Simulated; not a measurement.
Relaxing ZrIr

The calculation used DFT PBE, scalar-relativistic, plane waves, PAW. (420 eV cutoff, 12×12×12 k-mesh, Gaussian smearing of 0.10 eV, no spin polarisation)

What was changed in ZrOs: Os → Ir on all its sites, cell and atoms relaxed.

Spin–orbit coupling is left out, which can shift energies with elements as heavy as these.

Input:

```yaml
crystal:
  lattice:
    - [3.3107299105, 0.0, 0.0]
    - [0.0, 3.3107299105, 0.0]
    - [0.0, 0.0, 3.3107299105]
  atoms:
    - { symbol: Zr, position: [0.5, 0.5, 0.5] }
    - { symbol: Ir, position: [0.0, 0.0, 0.0] }
basis:
  ecutwfc: 420
kpoints:
  mp_grid: { grid: [12, 12, 12] }
hamiltonian:
  xc: pbe
scf:
  occupations: { method: gaussian, width: 0.1 }
output:
  forces: true
  stress: true
  eigenvalues: true
relax:
  adjacent_minimum: "off"
  f_tol: 0.01
  max_steps: 60
  cell: { stress_tol: 0.1 }
```

F is the free energy. Steps run on the plane waves of an earlier cell, but the last one, and at times one on the way, on a freshly chosen basis, so a repeated geometry can differ a little in energy.

At step 2 the energy rises: a step can overshoot before the optimiser corrects it.

Steps:

| step | F − F(1) (eV) | largest force component (eV/Å) | V (Å³/atom) | P (GPa) |
| --- | --- | --- | --- | --- |
| 1 | 0.0000 | 0.000 | 18.144 | -1.05 |
| 2 | 0.0055 | 0.000 | 17.735 | 3.39 |
| 3 | -0.0007 | 0.000 | 18.045 | -0.03 |
| 4 | -0.0007 | 0.000 | 18.045 | -0.03 |

Relaxed structure:

```xyz
2
Lattice="3.3047 0.0000 0.0000 0.0000 3.3047 0.0000 0.0000 0.0000 3.3047" Properties=species:S:1:pos:R:3 pbc="T T T"
Zr    1.6524    1.6524    1.6524
Ir    0.0000    0.0000    0.0000
```

It takes space group Pm-3m (No. 221, cubic). Conventional cell: a = 3.305 Å, b = 3.305 Å, c = 3.305 Å, α = 90.00°, β = 90.00°, γ = 90.00°. Zr (site symmetry m-3m) has 8 Ir at 2.86 Å as nearest neighbours. Ir (site symmetry m-3m) is surrounded by 8 Zr at 2.86 Å.

The run converged. The run took of the order of 7 core-seconds.